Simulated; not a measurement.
# TiAu: a vibration from a frozen displacement

All numbers below come from DFT r2SCAN, scalar-relativistic, plane waves, PAW. The runs took a 500 eV cutoff, a Γ-centred 14×14×14 mesh and Gaussian smearing (0.15 eV). Spin–orbit coupling is left out, which matters for the heavy elements here. No spin polarisation. Energies are free energies at this smearing, counted from the undisturbed cell; pressure is positive in compression.

Zero of the scan (as given, not relaxed at this level; it stands at -1.6 GPa, and it needn't be the usual structure):

```yaml
crystal:
  lattice:
    - [3.25400, 0.00000, 0.00000]
    - [0.00000, 3.25400, 0.00000]
    - [0.00000, 0.00000, 3.25400]
  atoms:
    - { symbol: Ti, position: [0.50000, 0.50000, 0.50000] }
    - { symbol: Au, position: [0.00000, 0.00000, 0.00000] }
```

Every Au atom is moved by x along the Cartesian unit vector (0.707, 0.707, 0.000); the cell and all other atoms stay fixed. The cell's volume is 34.46 Å³; the moved atoms weigh 196.967 u together and the others 47.867 u. Some rows repeat others by symmetry and weren't run.

```
  x (Å)  ΔE (meV/cell) total force on the moved atoms along the move (eV/Å) pressure (GPa)
-0.5000         424.82                                                2.2217          9.3641
-0.4375         303.54                                                1.6831          6.6349
-0.3750         211.57                                                1.2814          4.3551
-0.3125         141.26                                                0.9817          2.4749
-0.2500          87.70                                                0.7394          0.9677
-0.1875          48.17                                                0.5300         -0.1839
-0.1250          21.02                                                0.3415         -0.9946
-0.0625           5.19                                                0.1667         -1.4746
 0.0000           0.00                                                0.0000         -1.6332
 0.0625           5.19                                               -0.1667         -1.4746
 0.1250          21.02                                               -0.3415         -0.9946
 0.1875          48.17                                               -0.5300         -0.1839
 0.2500          87.70                                               -0.7394          0.9677
 0.3125         141.26                                               -0.9817          2.4749
 0.3750         211.57                                               -1.2814          4.3551
 0.4375         303.54                                               -1.6831          6.6349
 0.5000         424.82                                               -2.2217          9.3641
```

Question: What frequency belongs to this motion?

Answer: The force constant is k = −dF/dx = 2.668 eV/Å², from the parabola through x = -0.0625, 0 and 0.0625. In every cell the moved atoms swing against the rest, so the mass is μ = m₁m₂/(m₁ + m₂) = 38.509 u, and ν̃ = 521.5 cm⁻¹ × √(|k|/μ) = 137 cm⁻¹, at this cell's pressure of -1.6 GPa. To first order in x, and within 1 %, the force on every atom lies along the move and, within each of the two groups, in proportion to the atom's mass, so this is itself a mode at the zone centre of this cell.

Question: How far does the harmonic law reach?

Answer: At x = -0.500 Å, kx²/2 = 333.47 meV against the computed 424.82 meV (+27.4 %): the well stiffens in this direction at large amplitude.

Question: The pressure changes with x². What does that say about the frequency under compression?

Answer: With E = k(V)x²/2, k ∝ V^(−2γ) and x scaling with the cell as V^(1/3), P − P0 = −∂E/∂V = (2γ − 2/3) ΔE/V. At x = 0.1250 Å, V(P − P0) = 34.46 × 0.63858 / 160.2 eV = 137.33 meV and ΔE = 21.02 meV, so γ = 1/3 + V(P − P0)/(2ΔE) = 3.60. This is the Grüneisen parameter of the motion under uniform scaling of the cell: shrinking the cell evenly by 1 % in volume raises the frequency by about 3.60 %.

In a metal these slopes depend on the k mesh and the smearing.

Cost: 9 of the runs behind this (r2SCAN single point; inputs of 2 atoms) took 11 to 71 s of wall time each (median 51 s), on one thread of Arm Neoverse V2. Launch command: `dft run input.yaml --threads 1 --pin off --max-ram 2560MiB --backend cpu --events-out ev --progress --plain --runs-dir out`. The hosts were shared with other jobs. The program was a development build.
